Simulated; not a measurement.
The calculation used DFT PBE, scalar-relativistic, plane waves, PAW. All cells share a 420 eV cutoff and Γ-centred k meshes spaced about 0.3 Å⁻¹ or finer (0.25 for metals, 2π included). No spin polarisation.

These are static total energies at zero pressure.

Two relaxed structures of WC:

1.

Space group Fm-3m (No. 225). a = 4.380 Å, b = 4.380 Å, c = 4.380 Å, α = 90.00°, β = 90.00°, γ = 90.00°
| atom | site | symmetry | x | y | z |
| --- | --- | --- | --- | --- | --- |
| W | 4a | m-3m | 0.0000 | 0.0000 | 0.0000 |
| C | 4b | m-3m | 0.5000 | 0.0000 | 0.0000 |

2.

Space group P-6m2 (No. 187). a = 2.922 Å, b = 2.922 Å, c = 2.847 Å, α = 90.00°, β = 90.00°, γ = 120.00°
```
atom  site  symmetry       x       y       z
   W    1a      -6m2  0.0000  0.0000  0.0000
   C    1d      -6m2  0.3333  0.6667  0.5000
```

Question: Which would you expect to be lower, and how large is the difference?

Answer: Cell 2 is lower, by 0.45 eV/atom. Cell 1 has the rock salt type, space group Fm-3m (No. 225), 10.5 Å³/atom and no gap on its mesh; cell 2 has the tungsten carbide type, space group P-6m2 (No. 187), 10.5 Å³/atom and no gap. In cell 1, W is surrounded by 6 C at 2.19 Å; around C lie 6 W at 2.19 Å. In cell 2, W has 6 C at 2.21 Å and 8 W at 2.85–2.92 Å; C has 6 W at 2.21 Å. Both come from trial cells of a structure search. Cell 2 has the structure into which a cell as deposited in COD relaxes.

These runs have no spin–orbit coupling, which can matter for W. With atoms moved at random, cell 2 came back. Cell 1 had no clear such test and can be a saddle point.

Wall times, where recorded: PBE cell relaxation (4 runs, 2 atoms), 37 to 82 s each on one thread; PBE phonon run, 5.5 min on 3 threads. They ran on Arm Neoverse V2. Launch command of the longest: `dft run input.yaml --threads 3 --pin off --max-ram 7680MiB --backend cpu --events-out ev --progress --plain --runs-dir out`. Each time covers all that its run computed. The hosts were shared, so the times are rough. The program was a development build.
